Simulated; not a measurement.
**CdCu2GeSe4 under changes of volume**

One of the cells (22.826 Å³/atom); the others are scaled copies at fixed shape and fractional positions:

```
Cd Se Ge Cu
1.0
    -2.87410    2.87410    5.52665
     2.87410   -2.87410    5.52665
     2.87410    2.87410   -5.52665
Cd Se Ge Cu
1 4 1 2
Direct
  0.00000 0.00000 0.00000
  0.13680 0.59580 0.00000
  0.86320 0.86320 0.45900
  0.59580 0.13680 0.00000
  0.40420 0.40420 0.54100
  0.50000 0.50000 0.00000
  0.75000 0.25000 0.50000
  0.25000 0.75000 0.50000
```

```yaml
Program: an electronic-structure code
Functional: PBEsol
Potentials_or_basis: all-electron LAPW, scalar-relativistic
Cutoff: 332 eV (chosen from the basis error)
Basis_error_allowed: 0.001 eV/atom
k_mesh: 7 × 7 × 7
Occupations: fermi-dirac, width 0.05 eV
Spin: no spin polarisation
```

```csv
volume (Å³/atom),energy over the lowest point (meV/atom),pressure (GPa),largest force (eV/Å)
21.457,15.99,4.3,0.633
21.913,6.17,2.6,0.576
22.370,1.02,1.1,0.521
22.826,0.00,-0.3,0.471
23.283,2.67,-1.5,0.423
23.739,8.63,-2.6,0.379
24.196,?,?,?
```

Task: What does the run at 24.196 Å³/atom give?

Result: Energy over the lowest point 17.51 meV/atom; pressure -3.6 GPa; largest force 0.337 eV/Å.

Worked out: A Birch-Murnaghan fit of order 3 (a polynomial in V^(-2/3)) to the other rows has its minimum at 22.72 Å³/atom with B0 = V·E''(V) = 66 GPa and B' = 4.8 at fixed shape and positions, which overstates the stiffness. It gives 17.52 meV/atom at 24.196 Å³/atom, against the run's 17.51, and -dE/dV = -3.6 GPa, against -3.6.

Energies are extrapolated to zero smearing.

Caveats: the run has no spin polarisation.

Timing: 7 timed runs behind this (PBEsol single point; inputs of 8 atoms) took 2.9 to 3.2 min of wall time each (median 3 min), on 4 threads of AMD EPYC 7R43 (Zen 3). Launch command: `dft run input.yaml --threads 4 --pin off --max-ram 12288MiB --backend cpu --events-out ev --progress --plain --runs-dir out`. The hosts were shared with other jobs. The program was a development build.
